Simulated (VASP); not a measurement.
**TlCl: single point with PBE+D3(BJ)**

TlCl:

```
CELL_PARAMETERS angstrom
6.43910 0.00000 -6.43910
0.00000 6.43910 -6.43910
6.43910 6.43910 0.00000
ATOMIC_POSITIONS crystal
Tl 0.50000 0.50000 0.00000
Tl 0.50000 0.50000 0.50000
Tl 0.50000 0.00000 0.00000
Tl 0.50000 0.00000 0.50000
Tl 0.00000 0.50000 0.00000
Tl 0.00000 0.50000 0.50000
Tl 0.00000 0.00000 0.00000
Tl 0.00000 0.00000 0.50000
Cl 0.25000 0.25000 0.75000
Cl 0.25000 0.25000 0.25000
Cl 0.25000 0.75000 0.75000
Cl 0.25000 0.75000 0.25000
Cl 0.75000 0.25000 0.75000
Cl 0.75000 0.25000 0.25000
Cl 0.75000 0.75000 0.75000
Cl 0.75000 0.75000 0.25000
```

The cell comes from a database or a generator and needn't be the stable form of this composition.

The cell isn't the ideal one: the relaxed cell repeated 8 times, on the trajectory's mesh.

- Program: VASP 6.6.1
- Task: single point
- Functional: PBE
- Dispersion: D3(BJ)
- Potentials or basis: VASP PAW PBE potentials, release 64 (Tl_d, Cl)
- Cutoff: 520 eV
- k mesh: 2 × 2 × 2, shifted
- Occupations: gaussian, width 0.1 eV
- Spin: no spin polarisation
- Dipole correction: no
- Further INCAR settings: LREAL = Auto; ALGO = Fast; EDIFF = 1e-06; NBANDS = 94; ISYM = 0

```yaml
Pressure: 0.3 GPa
Band_gap_on_the_k_mesh: 3.17 eV
Dispersion_energy_per_atom: -0.239 eV
```

Levels at points of the mesh, in eV from the valence-band top:
```csv
k point,band 78,band 79,band 80,band 81,band 82,band 83
"(0.25, 0.25, 0.25)",-0.01,-0.01,0.00,3.17,3.17,3.17
```

Wall time 12 min on 1 thread of Intel(R) Xeon(R) 6975P-C (Granite Rapids) (shared host), peak memory 0.96 GiB.

Caveat: spin-orbit coupling is left out, which as a rule narrows the gap of such compounds by several tenths of an eV. A k mesh can miss the band edges.
